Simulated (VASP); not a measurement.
Crystal: CoPd.

```xyz
2
Lattice="1.3459 0.7771 4.2939 -1.3459 0.7771 4.2939 0.0000 -1.5541 4.2939" Properties=species:S:1:pos:R:3 pbc="T T T"
Pd    0.0000    0.0000    6.4409
Co    0.0000    0.0000    0.0000
```

The cell comes from a database or a generator and needn't be the stable form of this composition.

```yaml
Program: VASP 6.6.1
Task: relaxation of cell and atoms
Functional: LDA
Potentials_or_basis: VASP PAW LDA potentials, release 64 (Pd, Co)
Cutoff: 600 eV
k_mesh: 8 × 8 × 8
Occupations: fermi-dirac, width 0.05 eV
Spin: collinear spin, ferromagnetic start
Starting_moments: "[0.0, 2.0] μB"
```

At the start: pressure -16.0 GPa; volume 13.47 Å³/atom.

Task: How do energy, volume and symmetry change on relaxing?

Result: Over 9 steps the energy falls by 58.8 meV/atom and the volume is 12.39 Å³/atom (-8.0 %); space group R-3m (No. 166, to 0.05 Å); moment 2.22 μB per cell.

Step by step:
| step | energy change (eV) | largest force (eV/Å) | pressure (GPa) | volume (Å³) |
| --- | --- | --- | --- | --- |
| 1 | 0.0000 | 0.0000 | -16.02 | 26.95 |
| 2 | 0.1681 | 0.0000 | 37.21 | 22.03 |
| 3 | -0.1175 | 0.0000 | -0.65 | 24.85 |
| 4 | -0.1177 | 0.0000 | -0.10 | 24.79 |
| 5 | -0.1176 | 0.0000 | 0.29 | 24.75 |
| 6 | -0.1176 | 0.0000 | -0.34 | 24.82 |
| 7 | -0.1177 | 0.0000 | -0.05 | 24.79 |
| 8 | -0.1177 | 0.0000 | -0.04 | 24.79 |
| 9 | -0.1177 | 0.0000 | 0.03 | 24.78 |

Final structure:
```cif
data_structure
_symmetry_space_group_name_H-M 'P 1'
_symmetry_Int_Tables_number 1
_cell_length_a 4.4367
_cell_length_b 4.4367
_cell_length_c 4.4367
_cell_angle_alpha 34.333
_cell_angle_beta 34.333
_cell_angle_gamma 34.333
_cell_volume 24.78
loop_
_atom_site_label
_atom_site_type_symbol
_atom_site_fract_x
_atom_site_fract_y
_atom_site_fract_z
_atom_site_occupancy
Pd1 Pd 0.50000 0.50000 0.50000 1
Co1 Co 0.00000 0.00000 0.00000 1
```

The LDA cell relaxation behind this (2 atoms in its input) took 23 min of wall time on one MPI rank of AMD EPYC 7R43 (Zen 3). Launch command: `mpirun -np 1 vasp_std > vasp.out`. The host was shared with other jobs, which can slow a run.
